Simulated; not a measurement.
The system is Fe.

```
Fe
1.0
    -1.44300    1.44300    1.44300
     1.44300   -1.44300    1.44300
     1.44300    1.44300   -1.44300
Fe
1
Direct
  0.00000 0.00000 0.00000
```

Base run:

- Program: an electronic-structure code
- Functional: PBEsol
- Potentials or basis: all-electron LAPW, scalar-relativistic
- Cutoff: 303 eV (chosen from the basis error)
- Basis error allowed: 0.001 eV/atom
- k mesh: 13 × 13 × 13
- Occupations: fermi-dirac, width 0.05 eV
- Spin: collinear spin, ferromagnetic start
- Starting moments: [3.0] μB

Its results: pressure -18.1 GPa; net moment 2.25 μB per cell; site moments Fe +2.31 μB.

After a change of settings the same cell gave: pressure -26.1 GPa; net moment 2.20 μB per cell; site moments Fe +2.24 μB. Which change was it?
A. functional from PBEsol to r2SCAN
B. functional from PBEsol to LDA
C. functional from PBEsol to PBE

B.

LDA binds more tightly than PBEsol, so the same cell stands under less pressure.

Wall time of the runs: PBEsol band structure, 8.6 s; LDA band structure, 9.1 s; PBE band structure, 9.5 s; r2SCAN band structure, 14 s. They ran on 2 threads of AMD EPYC 7R13 (Zen 3). This isn't a like-for-like benchmark. The hosts were shared with other jobs. The program was a development build.
